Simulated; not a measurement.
# TlBi2 (P6/mmm): a series of runs

The runs below take TlBi2 through relaxation of cell and atoms, with RPBE+D4, revPBE+D3(BJ).

Program: an electronic-structure code. These are calculated values, not measurements. Logs are shortened: lines on timing, memory, paths and dates and some standing lists are left out, and cuts for length are marked.

## (1) The crystal as given

Symmetry: P6/mmm, No. 191, hexagonal system. Conventional cell: a = 5.709 Å, b = 5.709 Å, c = 3.394 Å, α = 90.00°, β = 90.00°, γ = 120.00°. Around Bi (site symmetry -6m2) lie 5 Bi at 3.30 to 3.39 Å and 6 Tl at 3.71 Å. Tl (site symmetry 6/mmm) is surrounded by 2 Tl at 3.39 Å and 12 Bi at 3.71 Å.

The cell is a database's computed one.

## (2) Relaxation of cell and atoms, RPBE+D4

The input, input.yaml:

```yaml
crystal:
  lattice:
    - [5.7086645028, 0.0, 0.0]
    - [-2.8543322514, 4.9438484811, 0.0]
    - [0.0, 0.0, 3.39375558]
  atoms:
    - { symbol: Bi, position: [0.3333333333, 0.6666666667, 0.5] }
    - { symbol: Bi, position: [0.6666666667, 0.3333333333, 0.5] }
    - { symbol: Tl, position: [0.0, 0.0, 0.0] }
hamiltonian:
  xc: rpbe
  pseudopotentials: { kind: paw }
  dispersion: d4
kpoints:
  mp_grid: { grid: [6, 6, 8] }
scf:
  occupations: { method: fermi_dirac, width: 0.05 }
output:
  forces: true
  stress: true
  eigenvalues: true
relax:
  f_tol: 0.01
  max_steps: 40
  cell: { stress_tol: 0.05 }
```

Potentials or basis: built-in PAW.

Launch:

```console
$ dft run input.yaml --threads 2 --pin off --max-ram 5632MiB --backend cpu --events-out ev --progress --plain --runs-dir out
```

Standard output:

```text
Warning: RAYON_NUM_THREADS=2 ignored (pool sized by the plan → 2); use --threads N
Engine: dft, aarch64-unknown-linux-gnu
Pseudopotentials: kind: paw
Pseudopotential: Bi, paw, valence charge 15, recommended cutoff 420 eV (normal), Bi.paw
Pseudopotential: Tl, paw, valence charge 13, recommended cutoff 420 eV (normal), Tl.paw
Functional definition: RPBE
  parameter kappa = 0.804
  parameter beta = 0.06672455060314922
  exchange = rpbe_x(kappa = kappa, mu = beta*pi^2/3)
  correlation = pbe_c(beta = beta)
Crystal: 3 atoms, lattice volume = 95.781 Å³
Basis set: ecut = 420 eV, 1883 PW (Γ), exchange–correlation on 80×80×48 points (8 copies of the dense FFT grid, shifted against one another)
Bands: 26, of which v1, the nominal top of the filled ones, is band 22 counted from 1 (21 counted from 0)
Symmetry: 24 space group operations
Space group: P6/mmm (ITA 191), of the structure as read, at distance tolerance 4.6e-5 Å
k-points: 35 of 288
Non-local potential: Bi, projectors of the file, l = 0: 2, l = 1: 2, l = 2: 2, l = 3: 2
Non-local potential: Tl, projectors of the file, l = 0: 2, l = 1: 2, l = 2: 2, l = 3: 1
PAW form: soft (Blöchl's): semilocal exchange-correlation on the pseudo side does not see the compensation charge
PAW frozen core: Bi, regenerated for the run's functional, and the local potential with it (the file was generated under x = pbe(κ = 0.804, μ = 0.2195149727645171), c = pbe(β = 0.06672455060314922))
PAW frozen core: Tl, regenerated for the run's functional, and the local potential with it (the file was generated under x = pbe(κ = 0.804, μ = 0.2195149727645171), c = pbe(β = 0.06672455060314922))
PAW one-centre angular grid: Bi, 590 points (default); XC on 64 Gauss nodes
PAW one-centre angular grid: Tl, 590 points (default); XC on 64 Gauss nodes
Initial density: superposition of atomic densities (neutral atoms: chi_scale 0, normalization atom), corrected by the library's trained network
Initial wavefunctions: pseudopotential atomic-orbital guess
Functional: x = rpbe, c = pbe(β = 0.06672455060314922)
SCF iter   1: F=—  HF=-36285.729751 eV  |F-HF|=—  |Δ(HF+E_count)|=         —  Δρ=2.19e-3  dr2=5.72e-3  ethr=1.77e-3  ⟨swp⟩=6.5  Hψ=4266  notcnv=0
preconditioner: auto → Kerker (q_TF=auto, 2.387 Å⁻¹)  [metal: Δε(μ)=0.031 eV  Ē_g=17.482 eV  σ=0.050 eV  W_gap=0.15  n_scr=26 (ndim 8)  ℏωp=24.9 eV  f_vac=0.000  D(μ)=1.95/eV (n_scr^D=8)]
SCF iter   2: F=—  HF=-36285.727715 eV  |F-HF|=—  |Δ(HF+E_count)|=   2.04e-3  Δρ=9.49e-4  dr2=1.55e-3  ethr=1.33e-5  ⟨swp⟩=2.0  Hψ=1908  notcnv=0
SCF iter   3: F=—  HF=-36285.727608 eV  |F-HF|=—  |Δ(HF+E_count)|=   1.07e-4  Δρ=3.39e-4  dr2=2.74e-4  ethr=3.61e-6  ⟨swp⟩=2.1  Hψ=1086  notcnv=0
SCF iter   4: F=—  HF=-36285.727593 eV  |F-HF|=—  |Δ(HF+E_count)|=   1.46e-5  Δρ=7.64e-5  dr2=8.83e-6  ethr=6.38e-7  ⟨swp⟩=2.2  Hψ=1274  notcnv=0
SCF iter   5: F=—  HF=-36285.727558 eV  |F-HF|=—  |Δ(HF+E_count)|=   3.49e-5  Δρ=2.45e-5  dr2=8.17e-7  ethr=2.05e-8  ⟨swp⟩=2.3  Hψ=1305  notcnv=0
SCF iter   6: F=-36285.727558 eV  HF=-36285.727558 eV  |F-HF|=2.26e-9  |Δ(HF+E_count)|=   1.56e-7  Δρ=6.93e-6  dr2=5.60e-8  ethr=2.33e-10  ⟨swp⟩=6.9  Hψ=4575  notcnv=0
SCF 1 converged in 6 iterations: F = -36285.727558 eV  dr2 = 5.60e-8
relax step   1: F+E_penalty+E_count = -36285.72755849 eV  Δ(F+E_penalty+E_count) = +0.000e0 eV  max|allowed force component| = 1.912e-16 eV/Å  Δτ_max = 0.0000 Å  P = -1.358 GPa  Ω = 95.781 Å³  (6 SCF iters, dr2 threshold 1.00e-7 eV, accepted)
Crystal: 3 atoms, lattice volume = 92.379 Å³
Basis set: ecut = 420 eV, 1823 PW (Γ), exchange–correlation on 80×80×48 points (8 copies of the dense FFT grid, shifted against one another)
Initial density: handed on by an earlier stage of this run
Initial wavefunctions: those handed on with the density
iter 1 solved again at ethr=3.20e-6 eV; its pass at ethr=3.10e-3 eV (dr2=1.38e-3 eV) is discarded
SCF iter   1: F=—  HF=-36285.742045 eV  |F-HF|=—  |Δ(HF+E_count)|=         —  Δρ=6.28e-4  dr2=1.49e-3  ethr=3.20e-6  ⟨swp⟩=3.0  Hψ=5963  notcnv=0
preconditioner: auto → Kerker (q_TF=auto, 2.402 Å⁻¹)  [metal: Δε(μ)=0.075 eV  Ē_g=17.580 eV  σ=0.050 eV  W_gap=0.34  n_scr=26 (ndim 8)  ℏωp=25.3 eV  f_vac=0.000  D(μ)=1.86/eV (n_scr^D=8)]
SCF iter   2: F=—  HF=-36285.741846 eV  |F-HF|=—  |Δ(HF+E_count)|=   2.00e-4  Δρ=4.30e-4  dr2=7.26e-4  ethr=3.20e-6  ⟨swp⟩=1.1  Hψ=913  notcnv=0
SCF iter   3: F=—  HF=-36285.741656 eV  |F-HF|=—  |Δ(HF+E_count)|=   1.89e-4  Δρ=8.53e-5  dr2=2.24e-5  ethr=1.69e-6  ⟨swp⟩=2.0  Hψ=1045  notcnv=0
SCF iter   4: F=—  HF=-36285.741696 eV  |F-HF|=—  |Δ(HF+E_count)|=   3.94e-5  Δρ=2.65e-5  dr2=8.98e-7  ethr=5.20e-8  ⟨swp⟩=2.0  Hψ=1076  notcnv=0
SCF iter   5: F=-36285.741696 eV  HF=-36285.741696 eV  |F-HF|=7.17e-9  |Δ(HF+E_count)|=   1.92e-7  Δρ=7.00e-6  dr2=7.95e-8  ethr=6.98e-10  ⟨swp⟩=6.7  Hψ=4305  notcnv=0
SCF 2 converged in 5 iterations: F = -36285.741696 eV  dr2 = 7.95e-8
relax step   2: F+E_penalty+E_count = -36285.74169582 eV  Δ(F+E_penalty+E_count) = -1.414e-2 eV  max|allowed force component| = 4.194e-16 eV/Å  Δτ_max = 0.0000 Å  P = +0.170 GPa  Ω = 92.379 Å³  energy of the carried Pulay correction = +7.863e-4 eV  (5 SCF iters, dr2 threshold 3.00e-7 eV, accepted)
Crystal: 3 atoms, lattice volume = 92.747 Å³
iter 1 solved again at ethr=6.26e-8 eV; its pass at ethr=3.10e-3 eV (dr2=2.69e-5 eV) is discarded
SCF iter   1: F=—  HF=-36285.741851 eV  |F-HF|=—  |Δ(HF+E_count)|=         —  Δρ=7.40e-5  dr2=1.97e-5  ethr=6.26e-8  ⟨swp⟩=3.0  Hψ=5521  notcnv=0
preconditioner: auto → Kerker (q_TF=auto, 2.400 Å⁻¹)  [metal: Δε(μ)=0.052 eV  Ē_g=17.573 eV  σ=0.050 eV  W_gap=0.24  n_scr=26 (ndim 8)  ℏωp=25.3 eV  f_vac=0.000  D(μ)=1.91/eV (n_scr^D=8)]
SCF iter   2: F=—  HF=-36285.741841 eV  |F-HF|=—  |Δ(HF+E_count)|=   9.38e-6  Δρ=5.03e-5  dr2=9.69e-6  ethr=4.58e-8  ⟨swp⟩=1.1  Hψ=912  notcnv=0
SCF iter   3: F=-36285.741839 eV  HF=-36285.741839 eV  |F-HF|=4.22e-9  |Δ(HF+E_count)|=   2.52e-6  Δρ=7.92e-6  dr2=9.39e-8  ethr=4.10e-10  ⟨swp⟩=5.7  Hψ=4691  notcnv=0
SCF 3 converged in 3 iterations: F = -36285.741839 eV  dr2 = 9.39e-8
relax step   3: F+E_penalty+E_count = -36285.74183864 eV  Δ(F+E_penalty+E_count) = -1.428e-4 eV  max|allowed force component| = 4.009e-16 eV/Å  Δτ_max = 0.0000 Å  P = -0.014 GPa  Ω = 92.747 Å³  energy of the carried Pulay correction = +7.003e-4 eV  (3 SCF iters, dr2 threshold 1.76e-7 eV, accepted)
Initial wavefunctions: pseudopotential atomic-orbital guess (no wavefunctions were taken with the density)
iter 1 solved again at ethr=1.30e-7 eV; its pass at ethr=3.10e-3 eV (dr2=5.58e-5 eV) is discarded
SCF iter   1: F=—  HF=-36285.741101 eV  |F-HF|=—  |Δ(HF+E_count)|=         —  Δρ=5.10e-5  dr2=5.25e-7  ethr=1.30e-7  ⟨swp⟩=3.4  Hψ=7054  notcnv=0
preconditioner: auto → Kerker (q_TF=auto, 2.400 Å⁻¹)  [metal: Δε(μ)=0.055 eV  Ē_g=17.572 eV  σ=0.050 eV  W_gap=0.26  n_scr=26 (ndim 8)  ℏωp=25.3 eV  f_vac=0.000  D(μ)=1.91/eV (n_scr^D=8)]
SCF iter   2: F=—  HF=-36285.741115 eV  |F-HF|=—  |Δ(HF+E_count)|=   1.36e-5  Δρ=2.67e-5  dr2=1.61e-7  ethr=1.22e-9  ⟨swp⟩=2.5  Hψ=1647  notcnv=0
SCF iter   3: F=—  HF=-36285.741115 eV  |F-HF|=—  |Δ(HF+E_count)|=   1.59e-7  Δρ=3.90e-6  dr2=1.77e-8  ethr=3.75e-10  ⟨swp⟩=2.0  Hψ=1319  notcnv=0
SCF iter   4: F=—  HF=-36285.741115 eV  |F-HF|=—  |Δ(HF+E_count)|=   1.98e-9  Δρ=1.09e-6  dr2=2.02e-9  ethr=4.13e-11  ⟨swp⟩=2.0  Hψ=1232  notcnv=0
SCF iter   5: F=—  HF=-36285.741115 eV  |F-HF|=—  |Δ(HF+E_count)|=  7.28e-12  Δρ=2.42e-7  dr2=7.07e-11  ethr=4.69e-12  ⟨swp⟩=2.9  Hψ=1630  notcnv=0
SCF iter   6: F=-36285.741115 eV  HF=-36285.741115 eV  |F-HF|=7.28e-12  |Δ(HF+E_count)|=  7.28e-12  Δρ=4.87e-8  dr2=4.12e-12  ethr=1.00e-12  ⟨swp⟩=6.3  Hψ=4581  notcnv=0
SCF 4 converged in 6 iterations: F = -36285.741115 eV  dr2 = 4.12e-12
relax step   4: F+E_penalty+E_count = -36285.74111523 eV  Δ(F+E_penalty+E_count) = +7.234e-4 eV  max|allowed force component| = 2.405e-16 eV/Å  Δτ_max = 0.0000 Å  P = -0.013 GPa  Ω = 92.747 Å³  stress off target by 2.13e-2 GPa  SCF on the basis re-selected at this cell (its energy is not comparable with the rows above)  (6 SCF iters)
basis re-selected at this cell: Δ(F+E_penalty+E_count) = +7.234e-4 eV, ΔP = +0.001 GPa vs the last step (what re-selecting the basis moved, of the pressure what is left beyond the Pulay correction that the steps carried, after the strain that the cell walked since its last selection, with what the two solves' SCF thresholds leave and, on support functions, any second-order correction that the steps lacked; it is no measure of the basis error at this ecutwfc). This SCF's stress stands 2.13e-2 GPa from its target on what of the cell is left free (relax.cell.stress_tol is 5.00e-2 GPa) and its largest allowed force component is 2.41e-16 eV/Å (relax.f_tol is 1.00e-2 eV/Å): within both
SCF converged after 6 iterations
Free energy (F): -36285.741115 eV
Harris-Foulkes:  -36285.741115 eV  (|F-HF|=7.28e-12)
Internal energy: -36285.726084 eV  (E = F + TS)
E sigma→0 (E₀):  -36285.733599 eV
Entropy (-TS):   -0.015032 eV (-5.011 meV/atom)
Fermi energy:    11.351194 eV
--- Per-component energies (eV) ---
  E_band       = -164.812561
  E_kinetic    = 938.247184
  E_local      = -3742.648017  (includes V_loc(G=0)·N_el)
  E_nonlocal   = 1436.019914
  E_hartree    = 1238.476829
  E_xc         = -534.993571
  E_vxc        = -431.072868  (∫ρ·V_xc dr)
  E_paw        = -31535.271143  (= ΣΔE_a)
  E_vpaw       = -842.311657  (= ΣTr[D̂ρ^β])
  E_aug_tail   = -0.000781  (compensation charges beyond the density's cutoff)
  E_ewald      = -4083.309690
  E_disp       = -2.461610  (pairwise vdW)
  E_core_change = 0.214801  (= ΣΔE_core)
  E_smearing   = -0.015032  (= −TS)
  E_closure    = 0.000000  (closes the sum)
  Σ components = -36285.741115   (vs F -36285.741115, Δ=0.00e0)
--- Forces (eV/Å), atoms counted from 1 ---
  atom   1  Bi     0.00000000    -0.00000000     0.00000000
  atom   2  Bi     0.00000000     0.00000000    -0.00000000
  atom   3  Tl     0.00000000     0.00000000     0.00000000
  max |Σ_I F_I| component: 5.55e-17 eV/Å
--- Stress (GPa, compression-positive) ---
       -0.021349       0.000000      -0.000000
        0.000000      -0.021349      -0.000000
       -0.000000      -0.000000       0.004318
  P = ⅓ Tr σ = -0.0128 GPa (-0.128 kbar)
--- Band table (eV; the first three rows and the last of 35) ---
  k-point 0: bands = ["-11.9372", "-11.8451", "-11.8451", "-11.8300", "-11.7647", "-11.7647", "-11.7556", "-11.7556", "-11.7100", "-11.7100", "-1.8132", "-0.6888", "-0.3868", "-0.3868", "-0.2259", "-0.2259", "1.3033", "5.1699", "7.9316", "7.9316", "9.2409", "9.2409", "13.5410", "16.8367", "17.8500", "17.9438"]
  k-point 1: bands = ["-11.9071", "-11.8441", "-11.8441", "-11.7972", "-11.7759", "-11.7759", "-11.7547", "-11.7547", "-11.7193", "-11.7193", "-1.6318", "-0.5969", "-0.3780", "-0.3780", "-0.2668", "-0.2668", "1.4716", "5.2911", "8.1011", "8.1011", "9.4976", "9.4976", "11.8248", "15.0628", "17.7714", "17.7714"]
  k-point 2: bands = ["-11.8415", "-11.8415", "-11.8342", "-11.8028", "-11.8028", "-11.7527", "-11.7527", "-11.7414", "-11.7414", "-11.7177", "-1.1208", "-0.3731", "-0.3627", "-0.3627", "-0.3568", "-0.3568", "1.9466", "5.5519", "8.5641", "8.5641", "9.5739", "10.2422", "10.2422", "12.3582", "15.0912", "16.6401"]
  k-point 34: bands = ["-11.9037", "-11.8495", "-11.8212", "-11.8212", "-11.8076", "-11.8076", "-11.7654", "-11.6788", "-11.6383", "-11.6383", "-0.5760", "-0.5760", "-0.3310", "-0.3310", "-0.0889", "1.3114", "1.3114", "6.4625", "7.4180", "7.4180", "7.4256", "11.7868", "11.7868", "12.5040", "14.4508", "14.4508"]
--- Relaxed structure (3 steps of the walk, 3 accepted, 1 SCFs on fresh bases) ---
  F+E_penalty+E_count = -36285.74111523 eV   max|allowed force component| = 2.405e-16 eV/Å   (the final SCF, on the basis selected at the relaxed cell)
  cell:  # Å, volume = 92.7465 Å³
    - [5.654000053700068, 0.0, 0.0]
    - [-2.827000026850034, 4.8965076795028395, 0.0]
    - [0.0, 0.0, 3.3500808860888953]
  atoms:
    - { symbol: Bi, position: [0.3333333333333333, 0.6666666666666666, 0.5] }
    - { symbol: Bi, position: [0.6666666666666666, 0.3333333333333333, 0.5] }
    - { symbol: Tl, position: [-1.5108103925009825e-34, 3.89560875853805e-35, 0.0] }
```

It took 11 s on 2 threads of Arm Neoverse V1, shared host; peak memory 0.41 GiB.

What came out:

```yaml
Free_energy: -36285.7411 eV
Relaxed_volume: 30.92 Å³/atom
Relaxed_cell: a = 5.654 Å, b = 5.654 Å, c = 3.350 Å, α = 90.00°, β = 90.00°, γ = 120.00°
Space_group_after_relaxing_to_0.05_Å: P6/mmm (No. 191)
Energy_gained_by_relaxing: 4.5 meV/atom
Ionic_steps: 4
Pressure_after_relaxing: 0.0 GPa
Band_gap_on_the_k_mesh: none (metal or under the smearing width)
```

The path:
```csv
step,energy change (eV),largest force (eV/Å),volume (Å³)
1,0.0000,0.0000,95.78
2,-0.0141,0.0000,92.38
3,-0.0143,0.0000,92.75
4,-0.0136,0.0000,92.75
```

Final structure:
```
Bi Tl
1.0
     5.65400    0.00000    0.00000
    -2.82700    4.89651    0.00000
     0.00000    0.00000    3.35008
Bi Tl
2 1
Direct
  0.33333 0.66667 0.50000
  0.66667 0.33333 0.50000
  0.00000 0.00000 0.00000
```

Caveat: the plane-wave basis is chosen anew once the cell has moved, so the energies of steps on either side of that aren't comparable; spin-orbit coupling is left out, which moves the levels of the heavy elements; pairwise dispersion overbinds metals, which lowers pressure and volume; the PAW data sets come from PBE, with cores solved anew for the run's functional, which leaves a small shift of forces and pressure.

## (3) Relaxation of cell and atoms, revPBE+D3(BJ)

Changes to input.yaml since step 2:

```diff
@@ -10,5 +10,5 @@
 hamiltonian:
-  xc: rpbe
+  xc: revpbe
   pseudopotentials: { kind: paw }
-  dispersion: d4
+  dispersion: d3bj
 kpoints:
@@ -21,2 +21,6 @@
   eigenvalues: true
+  write_density: true
+  write_potential: true
+  elf: true
+  volumetric_format: npy
 relax:
```

Potentials or basis: built-in PAW.

Launch:

```console
$ dft run input.yaml --threads 2 --pin off --max-ram 5632MiB --backend cpu --events-out ev --progress --plain --runs-dir out
```

It took 14 s on 2 threads of Arm Neoverse V1, shared host; peak memory 0.42 GiB.

It converged, with:

* Free energy: -36272.4310 eV
* Relaxed volume: 30.43 Å³/atom
* Relaxed cell: a = 5.617 Å, b = 5.617 Å, c = 3.340 Å, α = 90.00°, β = 90.00°, γ = 120.00°
* Space group after relaxing (to 0.05 Å): P6/mmm (No. 191)
* Energy gained by relaxing: 9.8 meV/atom
* Ionic steps: 5
* Pressure after relaxing: 0.0 GPa
* Band gap on the k mesh: none (metal or under the smearing width)

Step by step:
| step | energy change (eV) | largest force (eV/Å) | volume (Å³) |
| --- | --- | --- | --- |
| 1 | 0.0000 | 0.0000 | 95.78 |
| 2 | -0.0300 | 0.0000 | 90.83 |
| 3 | -0.0304 | 0.0000 | 91.32 |
| 4 | -0.0304 | 0.0000 | 91.28 |
| 5 | -0.0294 | 0.0000 | 91.28 |

Final structure:
```xyz
3
Lattice="5.6172 0.0000 0.0000 -2.8086 4.8647 0.0000 0.0000 0.0000 3.3402" Properties=species:S:1:pos:R:3 pbc="T T T"
Bi    0.0000    3.2431    1.6701
Bi    2.8086    1.6216    1.6701
Tl    0.0000    0.0000    0.0000
```

Levels at points of the mesh, in eV from the Fermi level:
```
             k point  band 19  band 20  band 21  band 22  band 23  band 24  band 25  band 26
  (0.00, 0.00, 0.00)    -3.48    -3.48    -2.17    -2.17     2.14     5.55     6.49     6.73
 (0.00, 0.00, -0.50)    -2.13    -2.02    -1.97    -1.97    -0.48     1.34     1.34     1.87
 (0.00, -0.50, 0.00)    -4.84    -0.61    -0.17     1.76     2.81     3.30     3.35     4.06
(0.00, -0.50, -0.50)    -4.55    -2.89    -2.71    -2.51     1.07     2.25     2.34     3.35
```

Caveat: the plane-wave basis is chosen anew once the cell has moved, so the energies of steps on either side of that aren't comparable; spin-orbit coupling is left out, which moves the levels of the heavy elements; pairwise dispersion overbinds metals, which lowers pressure and volume; the PAW data sets come from PBE, with cores solved anew for the run's functional, which leaves a small shift of forces and pressure.
